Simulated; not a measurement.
Runs of the program on EuZn2Sb2. It takes space group P-3m1 (No. 164, trigonal). The conventional cell has a = 4.511 Å, b = 4.511 Å, c = 7.523 Å, α = 90.00°, β = 90.00°, γ = 120.00°. Eu (site symmetry -3m) is surrounded by 6 Sb at 3.29 Å and 6 Zn at 3.77 Å. Around Sb (site symmetry 3m) lie 4 Zn at 2.70 to 2.79 Å. Around Zn (site symmetry 3m) lie 4 Sb at 2.70 to 2.79 Å. The cell is a database's computed one.

```csv
task,level,spin,cell,k mesh,cutoff (eV),smearing,points for each segment of the path,gap on the mesh (eV),pressure (GPa),moment (μB),largest force (eV/Å)
single point,PBE,"collinear, ferromagnetic start",as given,7 × 7 × 4,420,gaussian 0.013 eV,-,none,0.8,6.96,0.18
single point,PBE,"collinear, ferromagnetic start",as given,7 × 7 × 4,420,gaussian 0.011 eV,-,none,0.8,6.96,0.18
band structure,PBE,"collinear, ferromagnetic start",as given,7 × 7 × 4,420,fermi-dirac 0.05 eV,14,none,0.8,6.95,0.17
relaxation of cell and atoms,PBE,"collinear, ferromagnetic start",relaxed,7 × 7 × 4,420,fermi-dirac 0.05 eV,-,-,0.0,6.95,-
band structure,r2SCAN,"non-collinear, ferromagnetic start, SOC",as given,5 × 5 × 3,500,fermi-dirac 0.05 eV,14,none,-0.2,6.91,0.03
band structure,r2SCAN,"collinear, ferromagnetic start",as given,7 × 7 × 4,500,fermi-dirac 0.05 eV,14,none,-0.2,6.96,0.03
band structure,PBE,"non-collinear, ferromagnetic start, SOC",as given,5 × 5 × 3,420,fermi-dirac 0.05 eV,14,none,0.8,(a),0.16
single point,PBE,"collinear, ferromagnetic start",as given,7 × 7 × 4,420,gaussian 0.014 eV,-,none,0.8,6.96,0.18
```

Alike in all rows: potentials or basis built-in PAW.

**Question.** Estimate the missing entries.

**Answer.** (a) 6.90.

Caveats: a cell with one magnetic atom can't hold antiferromagnetic order, which such compounds often take; without U or exact exchange the f levels are misplaced, which can close gaps and shift moments and volumes; spin-orbit coupling is left out, which moves the levels of the heavy elements (some runs); the magnetic or orbital state may not be the lowest (some runs); the PAW data sets come from PBE, with cores solved anew for the run's functional, which leaves a small shift of forces and pressure (some runs); the plane-wave basis is chosen anew once the cell has moved, so the energies of steps on either side of that aren't comparable (some runs); the thresholds are loose for stress (some runs).

A k mesh can miss the band edges, and rows without SOC leave out spin-orbit coupling on Eu, Sb.

A gap of «none» marks a metal or a gap under the smearing width.

Wall time of the runs with 5 atoms in the input: PBE single point (3 runs), 13 to 14 s each; PBE band structure, 24 s; PBE cell relaxation, 43 s; r2SCAN band structure, 67 s; PBE band structure with spin-orbit coupling, 3.8 min; r2SCAN band structure with spin-orbit coupling, 7.2 min. They ran on 2 threads of Intel Xeon Platinum 8488C (Sapphire Rapids). Launch command: `dft run input.yaml --threads 2 --pin off --max-ram 5632MiB --backend cpu --events-out ev --progress --plain --runs-dir out`. This isn't a like-for-like benchmark. The hosts were shared, and the program was a development build.
